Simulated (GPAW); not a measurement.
Runs of GPAW 26.7.0 on HfPbO3. Symmetry: Pm-3m, No. 221, cubic system. The conventional cell has a = 4.155 Å, b = 4.155 Å, c = 4.155 Å, α = 90.00°, β = 90.00°, γ = 90.00°. Pb (site symmetry m-3m) has 12 O at 2.94 Å as nearest neighbours. Around Hf (site symmetry m-3m) lie 6 O at 2.08 Å. Around O (site symmetry 4/mmm) lie 2 Hf at 2.08 Å. The cell comes from a database or a generator and needn't be the stable form of this composition.

```tsv
task	level	cell	k mesh	smearing	optimizer	fmax	max steps	convergence	eigensolver	gap on the mesh (eV)	pressure (GPa)	relaxed volume (Å³/atom)
relaxation of cell and atoms	PBEsol+D4	relaxed	6 × 6 × 6	fermi-dirac 0.05 eV	BFGS	0.02 eV/Å	60	density=1e-05 forces=0.0001	-	2.35	0.0	13.90
relaxation of cell and atoms	PBEsol+D3(BJ)	relaxed	6 × 6 × 6	fermi-dirac 0.05 eV	BFGS	0.02 eV/Å	60	density=1e-05 forces=0.0001	-	2.35	0.0	(a)
relaxation of cell and atoms	PBEsol+D3(BJ)+ATM	relaxed	6 × 6 × 6	fermi-dirac 0.05 eV	BFGS	0.02 eV/Å	60	density=1e-05 forces=0.0001	-	2.35	0.0	13.83
relaxation of cell and atoms	PBEsol+D3	relaxed	6 × 6 × 6	fermi-dirac 0.05 eV	BFGS	0.02 eV/Å	60	density=1e-05 forces=0.0001	-	2.35	0.2	13.90
density of states	BLYP	as given	7 × 7 × 7	improved-tetrahedron-method	-	-	-	-	davidson	2.77	5.2	-
```

Alike in all rows: potentials or basis PAW data sets generated in the run's folder for this functional, pw; no spin polarisation; cutoff (eV) 800.

**Question.** Fill in the values left out.

**Answer.** (a) 13.80.

Caveats: spin-orbit coupling is left out, which as a rule narrows the gap of such compounds by several tenths of an eV; the real-space grid changes only in steps as the cell moves (some runs); an odd mesh through Γ misses points on the zone boundary, where band edges often lie (some runs).

A k mesh can miss the band edges, and the runs leave out spin-orbit coupling on Hf, Pb.

Runs at the PBE level aren't shown here.

Run times: 5 timed runs behind this (inputs of 5 atoms) took 3 to 6 min of wall time each (median 5.6 min), on one thread of Arm Neoverse V1 or Intel Xeon at 2.5 GHz (Skylake/Cascade Lake). For example: PBEsol+D3 cell relaxation, 4.6 min; PBEsol+D3(BJ) cell relaxation, 5.7 min; PBEsol+D4 cell relaxation, 6 min. This isn't a like-for-like benchmark. The hosts were shared, so the times are rough.
